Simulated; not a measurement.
TaTiCN under changes of volume

One of the cells (10.533 Å³/atom); the others are scaled copies at fixed shape and fractional positions:

```
Ta Ti N C
1.0
     1.54659    0.89292    5.08477
    -1.54659    0.89292    5.08477
     0.00000   -1.78584    5.08477
Ta Ti N C
1 1 1 1
Direct
  0.74694 0.74694 0.74694
  0.25439 0.25439 0.25439
  0.50071 0.50071 0.50071
  0.99796 0.99796 0.99796
```

The cell comes from a database or a generator and needn't be the stable form of this composition.

* Program: an electronic-structure code
* Functional: LDA
* Potentials or basis: all-electron LAPW, scalar-relativistic
* Cutoff: 322 eV (chosen from the basis error)
* Basis error allowed: 0.002 eV/atom
* k mesh: 10 × 10 × 10
* Occupations: fermi-dirac, width 0.05 eV
* Spin: no spin polarisation

| volume (Å³/atom) | energy over the lowest point (meV/atom) | pressure (GPa) | largest force (eV/Å) |
| --- | --- | --- | --- |
| 9.901 | 0.42 | 3.9 | 0.385 |
| 10.112 | 0.00 | -3.1 | 0.282 |
| 10.322 | 8.33 | -9.4 | 0.193 |
| 10.533 | 24.50 | -15.0 | 0.111 |
| 10.744 | 47.67 | -20.1 | 0.190 |
| 10.954 | 77.17 | -24.6 | 0.267 |
| 11.165 | ? | ? | ? |

Question: What does the run at 11.165 Å³/atom give?

Answer: Energy over the lowest point 112.31 meV/atom; pressure -28.7 GPa; largest force 0.338 eV/Å.

Worked out: A Birch-Murnaghan fit of order 3 (a polynomial in V^(-2/3)) to the other rows has its minimum at 10.01 Å³/atom with B0 = V·E''(V) = 330 GPa and B' = 4.0 at fixed shape and positions, which overstates the stiffness. It gives 112.47 meV/atom at 11.165 Å³/atom, against the run's 112.31, and -dE/dV = -28.8 GPa, against -28.7.

Energies are extrapolated to zero smearing.

The runs don't all hold the same shells in valence.

Timing: 7 timed runs behind this (LDA single point; inputs of 4 atoms) took 84 to 95 s of wall time each (median 87 s), on 2 threads of Arm Neoverse V2. Launch command: `dft run input.yaml --threads 2 --pin off --max-ram 8192MiB --backend cpu --events-out ev --progress --plain --runs-dir out`. The hosts were shared, so the times are rough. The program was a development build.
